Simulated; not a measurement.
# Run times of several calculations on ZrMo₂O₈

Cell: 22 atoms, space group C2/c, a = 6.958 Å, b = 6.958 Å, c = 7.460 Å, α = 116.05°, β = 116.05°, γ = 69.52°.

All runs are DFT with the program on 1 thread of Arm Neoverse N1 (aarch64; 8 cores open to the job, memory cap 3.0 GiB, no GPU), a shared host.

Q: Rank the runs by wall time, shortest first.
A. single point, PBE, 420 eV, 4×4×4 k-points, smearing 0.02 eV
B. single point at relaxed positions, r2SCAN, 500 eV, 4×4×4 k-points, smearing 0.02 eV
C. relaxation of the ions, PBE, 420 eV, 4×4×4 k-points, smearing 0.02 eV

A: A (2.3 min, 0.91 GiB), B (4.5 min, 1.6 GiB), C (9.6 min, 0.98 GiB).
